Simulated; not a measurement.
LuSb, 2 atoms in the cell. It takes space group Fm-3m (No. 225, cubic). The conventional cell has a = 6.079 Å, b = 6.079 Å, c = 6.079 Å, α = 90.00°, β = 90.00°, γ = 90.00°. Lu (site symmetry m-3m) has 6 Sb at 3.04 Å as nearest neighbours. Sb (site symmetry m-3m) is surrounded by 6 Lu at 3.04 Å. The cell is a database's computed one.

| Quantity | Value |
| --- | --- |
| Program | unnamed code |
| Task | relaxation of cell and atoms |
| Functional | PBEsol |
| Dispersion | D4 |
| Potentials or basis | built-in PAW |
| Cutoff | 420 eV (not typed: the program's choice for these potentials) |
| k mesh | 8 × 8 × 8 |
| Occupations | fermi-dirac, width 0.05 eV |
| Spin | no spin polarisation |

Potentials or basis: built-in PAW.

Command:

```console
$ dft run input.yaml --threads 2 --pin off --max-ram 5632MiB --backend cpu --events-out ev --progress --plain --runs-dir out
```

Hardware: 2 threads of AMD EPYC 7R43 64-Core Processor (Zen 3), on a shared host.

Q: Estimate the wall time of this run.

A: Run time: 6.8 s on 2 threads of AMD EPYC 7R43 64-Core Processor (Zen 3), on a shared host, peak memory 0.44 GiB. Counts: scf iterations 35, plane waves 1037, k points 29, bands 24, ion steps 5.
